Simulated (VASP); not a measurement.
# AlP (F-43m) in VASP: a series of runs, part 3 of 3

VASP 6.6.1.

### 4 Band structure, PBE+TS-HI

Input file AlP.cif:

```cif
data_AlP
_cell_length_a 5.45100000
_cell_length_b 5.45100000
_cell_length_c 5.45100000
_cell_angle_alpha 90.00000000
_cell_angle_beta 90.00000000
_cell_angle_gamma 90.00000000
_space_group_name_H-M_alt 'F-43m'
_space_group_name_Hall 'F -4 2 3'
_space_group_IT_number 216
loop_
_space_group_symop_operation_xyz
'x,y,z'
'y,-x,-z'
'-x,-y,z'
'-y,x,-z'
'x,-y,-z'
'y,x,z'
'-x,y,-z'
'-y,-x,z'
'z,x,y'
'-z,y,-x'
'z,-x,-y'
'-z,-y,x'
'-z,x,-y'
'z,y,x'
'-z,-x,y'
'z,-y,-x'
'y,z,x'
'-x,-z,y'
'-y,z,-x'
'x,-z,-y'
'-y,-z,x'
'x,z,y'
'y,-z,-x'
'-x,z,-y'
'x,y+1/2,z+1/2'
'y,-x+1/2,-z+1/2'
'-x,-y+1/2,z+1/2'
'-y,x+1/2,-z+1/2'
'x,-y+1/2,-z+1/2'
'y,x+1/2,z+1/2'
'-x,y+1/2,-z+1/2'
'-y,-x+1/2,z+1/2'
'z,x+1/2,y+1/2'
'-z,y+1/2,-x+1/2'
'z,-x+1/2,-y+1/2'
'-z,-y+1/2,x+1/2'
'-z,x+1/2,-y+1/2'
'z,y+1/2,x+1/2'
'-z,-x+1/2,y+1/2'
'z,-y+1/2,-x+1/2'
'y,z+1/2,x+1/2'
'-x,-z+1/2,y+1/2'
'-y,z+1/2,-x+1/2'
'x,-z+1/2,-y+1/2'
'-y,-z+1/2,x+1/2'
'x,z+1/2,y+1/2'
'y,-z+1/2,-x+1/2'
'-x,z+1/2,-y+1/2'
'x+1/2,y,z+1/2'
'y+1/2,-x,-z+1/2'
'-x+1/2,-y,z+1/2'
'-y+1/2,x,-z+1/2'
'x+1/2,-y,-z+1/2'
'y+1/2,x,z+1/2'
'-x+1/2,y,-z+1/2'
'-y+1/2,-x,z+1/2'
'z+1/2,x,y+1/2'
'-z+1/2,y,-x+1/2'
'z+1/2,-x,-y+1/2'
'-z+1/2,-y,x+1/2'
'-z+1/2,x,-y+1/2'
'z+1/2,y,x+1/2'
'-z+1/2,-x,y+1/2'
'z+1/2,-y,-x+1/2'
'y+1/2,z,x+1/2'
'-x+1/2,-z,y+1/2'
'-y+1/2,z,-x+1/2'
'x+1/2,-z,-y+1/2'
'-y+1/2,-z,x+1/2'
'x+1/2,z,y+1/2'
'y+1/2,-z,-x+1/2'
'-x+1/2,z,-y+1/2'
'x+1/2,y+1/2,z'
'y+1/2,-x+1/2,-z'
'-x+1/2,-y+1/2,z'
'-y+1/2,x+1/2,-z'
'x+1/2,-y+1/2,-z'
'y+1/2,x+1/2,z'
'-x+1/2,y+1/2,-z'
'-y+1/2,-x+1/2,z'
'z+1/2,x+1/2,y'
'-z+1/2,y+1/2,-x'
'z+1/2,-x+1/2,-y'
'-z+1/2,-y+1/2,x'
'-z+1/2,x+1/2,-y'
'z+1/2,y+1/2,x'
'-z+1/2,-x+1/2,y'
'z+1/2,-y+1/2,-x'
'y+1/2,z+1/2,x'
'-x+1/2,-z+1/2,y'
'-y+1/2,z+1/2,-x'
'x+1/2,-z+1/2,-y'
'-y+1/2,-z+1/2,x'
'x+1/2,z+1/2,y'
'y+1/2,-z+1/2,-x'
'-x+1/2,z+1/2,-y'
loop_
_atom_site_label
_atom_site_type_symbol
_atom_site_symmetry_multiplicity
_atom_site_Wyckoff_symbol
_atom_site_fract_x
_atom_site_fract_y
_atom_site_fract_z
_atom_site_occupancy
P1 P 4 c 0.2500000000 0.2500000000 0.2500000000 1
Al1 Al 4 a 0.0000000000 0.0000000000 0.0000000000 1
```

Input file POSCAR:

```
P  Al
 1.0000000000000000
     5.4509999999999996    0.0000000000000000    0.0000000000000000
     0.0000000000000000    5.4509999999999996    0.0000000000000000
     0.0000000000000000    0.0000000000000000    5.4509999999999996
 P   Al 
   4   4
Cartesian
  1.3627499999999999  1.3627499999999999  1.3627499999999999
  1.3627499999999999  4.0882499999999995  4.0882499999999995
  4.0882499999999995  4.0882499999999995  1.3627499999999999
  4.0882499999999995  1.3627499999999999  4.0882499999999995
  0.0000000000000000  0.0000000000000000  0.0000000000000000
  0.0000000000000000  2.7254999999999998  2.7254999999999998
  2.7254999999999998  0.0000000000000000  2.7254999999999998
  2.7254999999999998  2.7254999999999998  0.0000000000000000
```

Input file INCAR.step1:

```
ALGO     = Fast           # electronic algorithm
EDIFF    = 1E-6           # SCF threshold, eV
ENCUT    = 900            # plane-wave cutoff, eV
GGA      = PE             # functional
ISIF     = 2              # what is computed and relaxed
ISMEAR   = -1             # smearing method
IVDW     = 21             # dispersion correction
LASPH    = T              # aspherical terms in the spheres
LCHARG   = T              # write CHGCAR
LREAL    = F              # projectors in reciprocal space
LWAVE    = F              # write WAVECAR
NELM     = 80             # most SCF steps
PREC     = Accurate       # precision mode
SIGMA    = 0.05           # smearing width, eV
```

Input file KPOINTS.step1:

```
k-points
0
Gamma
  5 5 5
```

Input file INCAR.step2:

```
ALGO     = Fast           # electronic algorithm
EDIFF    = 1E-6           # SCF threshold, eV
ENCUT    = 900            # plane-wave cutoff, eV
GGA      = PE             # functional
ICHARG   = 11             # starting density
ISIF     = 2              # what is computed and relaxed
ISMEAR   = 0              # smearing method
IVDW     = 21             # dispersion correction
LASPH    = T              # aspherical terms in the spheres
LCHARG   = F              # write CHGCAR
LREAL    = F              # projectors in reciprocal space
LWAVE    = F              # write WAVECAR
NELM     = 80             # most SCF steps
PREC     = Accurate       # precision mode
SIGMA    = 0.05           # smearing width, eV
```

Input file KPOINTS.step2:

```
path GXMGRX,MR
10
line-mode
reciprocal
 0.0000000000  0.0000000000  0.0000000000  G
 0.0000000000  0.5000000000  0.0000000000  X

 0.0000000000  0.5000000000  0.0000000000  X
 0.5000000000  0.5000000000  0.0000000000  M

 0.5000000000  0.5000000000  0.0000000000  M
 0.0000000000  0.0000000000  0.0000000000  G

 0.0000000000  0.0000000000  0.0000000000  G
 0.5000000000  0.5000000000  0.5000000000  R

 0.5000000000  0.5000000000  0.5000000000  R
 0.0000000000  0.5000000000  0.0000000000  X

 0.5000000000  0.5000000000  0.0000000000  M
 0.5000000000  0.5000000000  0.5000000000  R
```

Potentials or basis: VASP PAW PBE potentials, release 64 (P_h, Al).

Run with:

```console
ase convert -i cif -o vasp AlP.cif POSCAR
cat potpaw_PBE.64/P_h/POTCAR potpaw_PBE.64/Al/POTCAR > POTCAR
cp INCAR.step1 INCAR
cp KPOINTS.step1 KPOINTS
mpirun -np 1 vasp_std > vasp.out
cp INCAR.step2 INCAR
cp KPOINTS.step2 KPOINTS
mpirun -np 1 vasp_std > vasp.out
```

Hardware: 1 thread of Intel Xeon Platinum 8488C (Sapphire Rapids), shared host.

Results (log left out):

| Item | Value |
| --- | --- |
| Band gap on the k mesh | 1.57 eV |
| Band gap along the path | 1.57 eV |
| Dispersion energy per atom | -0.194 eV |

Levels at the corners of the path, in eV from the valence-band top:
```
point  band 14  band 15  band 16  band 17  band 18  band 19
    Γ     0.00     0.00     0.00     1.57     1.57     1.57
    X    -1.29    -1.29    -1.29     2.87     2.87     4.09
    X    -1.29    -1.29    -1.29     2.87     2.87     4.09
    M    -0.84    -0.84    -0.84     3.78     3.78     3.78
    M    -0.84    -0.84    -0.84     3.78     3.78     3.78
    Γ     0.00     0.00     0.00     1.57     1.57     1.57
    Γ     0.00     0.00     0.00     1.57     1.57     1.57
    R    -0.77    -0.77    -0.77     2.84     2.84     2.84
    R    -0.77    -0.77    -0.77     2.84     2.84     2.84
    X    -1.29    -1.29    -1.29     2.87     2.87     4.09
    M    -0.84    -0.84    -0.84     3.78     3.78     3.78
    R    -0.77    -0.77    -0.77     2.84     2.84     2.84
```

Caveat: the log is that of the step along the path at fixed density, whose energy, stress, charges and moments have no meaning.

### 5 Equation of state, optPBE-vdW, collinear spin, ferromagnetic start (atoms moved at random, drawn with an rms of 0.05 Å)

Input file run.py:

```python
from ase import Atoms
from ase.calculators.vasp import Vasp
from ase.eos import EquationOfState
from ase.io import Trajectory
from ase.units import GPa

atoms = Atoms(
    ['P', 'Al'],
    cell=[[0.0, 2.7255, 2.7255], [2.7255, 0.0, 2.7255], [2.7255, 2.7255, 0.0]],
    scaled_positions=[[0.76755, 0.748622, 0.730921], [0.003879, -0.008762, -0.00151]],
    pbc=True,
)
atoms.set_initial_magnetic_moments([0.5, 0.0])
calc = Vasp(
    directory='calc',
    xc='optpbe-vdw',
    pp='PBE',
    setups='recommended',
    pp_version='54',
    prec='Accurate',
    encut=520,
    ediff=1e-06,
    ismear=0,
    sigma=0.05,
    lreal=False,
    lasph=True,
    nelm=100,
    algo='Fast',
    isif=2,
    lwave=False,
    lcharg=False,
    ispin=2,
    lorbit=11,
    kpts=[8, 8, 8],
    gamma=True,
)
atoms.calc = calc
cell = atoms.cell.copy()
volumes, energies = [], []
traj = Trajectory('eos.traj', 'w')
for x in [0.94, 0.96, 0.98, 1.0, 1.02, 1.04, 1.06]:
    atoms.set_cell(cell * x ** (1 / 3), scale_atoms=True)
    volumes.append(atoms.get_volume())
    energies.append(atoms.get_potential_energy())
    traj.write(atoms)
    print(f'{x:5.2f} {volumes[-1]:12.5f} {energies[-1]:14.6f}')

v0, e0, B = EquationOfState(volumes, energies, eos='sj').fit()
print(f'V0 = {v0:.4f} A^3, E0 = {e0:.6f} eV, B = {B / GPa:.2f} GPa')
```

Potentials or basis: VASP PAW PBE potentials, release 54 (P, Al).

Run with:

```console
python run.py
```

Hardware: 1 thread of Intel Xeon Platinum 8488C (Sapphire Rapids), shared host.

Results (log left out):

* Equilibrium volume: 21.02 Å³/atom
* Bulk modulus at fixed shape and positions: 82 GPa
* Pressure derivative of the bulk modulus: 4.1

Energy against volume, from the lowest point:
```csv
volume (Å³/atom),energy (meV/atom)
19.031,56.81
19.436,34.75
19.841,18.57
20.246,7.71
20.651,1.68
21.056,0.00
21.461,2.27
```

Caveat: the cell was scaled at fixed shape and fractional positions, which overstates the stiffness of a crystal with free parameters, most of all of layers and chains; the PAW data sets were made with another functional, which shifts forces and pressure a little.

### 6 The runs side by side

```csv
task,level,potentials or basis,spin,cell,k mesh,cutoff (eV),smearing,gap on the mesh (eV)
phonons,r2SCAN,"VASP PAW PBE potentials, release 64 (P, Al)",off,relaxed from: cell strained at random at fixed volume,6 × 6 × 6,600,fermi-dirac 0.05 eV,-
optical spectrum,PBEsol,"VASP PAW PBE potentials, release 64 (P, Al)",off,volume scaled by 1.25,8 × 8 × 8,520,gaussian 0.1 eV,1.48
band structure,PBE+TS-HI,"VASP PAW PBE potentials, release 64 (P_h, Al)",off,as given,5 × 5 × 5,900,fermi-dirac 0.05 eV,1.57
equation of state,optPBE-vdW,"VASP PAW PBE potentials, release 54 (P, Al)","collinear, ferromagnetic start","atoms moved at random, drawn with an rms of 0.05 Å",8 × 8 × 8,520,gaussian 0.05 eV,-
```

Caveats: the PAW data sets were made with another functional, which shifts forces and pressure a little (some runs); the first step relaxes the cell, so the strain put on the starting cell is gone in the result (some runs); spectra need much finer meshes, so this one isn't converged (some runs); independent-particle spectra lack excitons (some runs); the cell was scaled at fixed shape and fractional positions, which overstates the stiffness of a crystal with free parameters, most of all of layers and chains (some runs).

Absolute energies hang on the potentials; compare differences alone.

### 7 Against experiment

Step 4. A measured gap of AlP is 2.505 eV (indirect; 4.2 K; a printed reference work, data compilation); the calculated 1.57 eV misses it by -0.93 eV. 2 values of this kind are on record (2.45 to 2.505 eV); this one was drawn at random. The value is that of PBE+TS-HI, without temperature or zero-point motion. Semilocal functionals fall short of measured gaps as a rule.
